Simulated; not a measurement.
Runs of the program on ScF3. The structure is cubic, space group Pm-3m (No. 221). The conventional cell has a = 4.012 Å, b = 4.012 Å, c = 4.012 Å, α = 90.00°, β = 90.00°, γ = 90.00°. Sc (site symmetry m-3m) has 6 F at 2.01 Å as nearest neighbours. Around F (site symmetry 4/mmm) lie 2 Sc at 2.01 Å.

```csv
task,level,potentials or basis,cell,k mesh,cutoff (eV),points for each segment of the path,gap on the mesh (eV),pressure (GPa),V0 of scaled cells (Å³/atom),relaxed volume (Å³/atom),B0 (GPa)
single point,PBE,built-in PAW,as given,9 × 9 × 9,420,-,6.36,3.7,-,-,-
band structure,PBE,built-in PAW,as given,7 × 7 × 7,420,14,6.37,3.7,-,-,-
relaxation of cell and atoms,rPW86-PBE,built-in PAW,relaxed,7 × 7 × 7,420,-,6.08,0.0,-,17.00,-
relaxation of cell and atoms,PBE,built-in PAW,relaxed,7 × 7 × 7,420,-,(c),0.0,-,16.76,-
equation of state,PBE,SPMS NC,as given,7 × 7 × 7,1007,-,-,-,16.76,-,(a)
equation of state,PBEsol+D3(BJ),built-in PAW,as given,7 × 7 × 7,420,-,-,-,16.11,-,(d)
relaxation of cell and atoms,r2SCAN+D3(BJ),built-in PAW,relaxed,7 × 7 × 7,500,-,7.04,0.0,-,(b),-
band structure,revPBE,built-in PAW,as given,7 × 7 × 7,420,14,6.42,6.0,-,-,-
```

Alike in all rows: no spin polarisation; smearing fermi-dirac 0.05 eV.

**Question.** Estimate the missing entries.

**Answer.** (a) 89; (b) 16.29; (c) 6.17; (d) 99.

Caveats: odd divisions of the mesh miss points on the zone boundary, where band edges often lie, so the gap on the mesh can be too wide (some runs); the plane-wave basis is chosen anew once the cell has moved, so the energies of steps on either side of that aren't comparable (some runs); the PAW data sets come from PBE, with cores solved anew for the run's functional, which leaves a small shift of forces and pressure (some runs); the dispersion damping was fitted for another functional or another form of the correction (some runs).

A k mesh can miss the band edges.

Run times: 8 timed runs behind this (inputs of 4 atoms) took 0.95 to 17 s of wall time each (median 4.6 s), on 2 threads of Intel Xeon at 2.6 GHz (Ice Lake). Of these: PBE single point, 0.95 s; PBE band structure, 1.8 s; PBE cell relaxation, 3.8 s; PBEsol+D3(BJ) equation of state, 5.3 s; rPW86-PBE cell relaxation, 6 s; PBE equation of state, 17 s. This isn't a like-for-like benchmark. The hosts were shared with other jobs. The program was a development build.
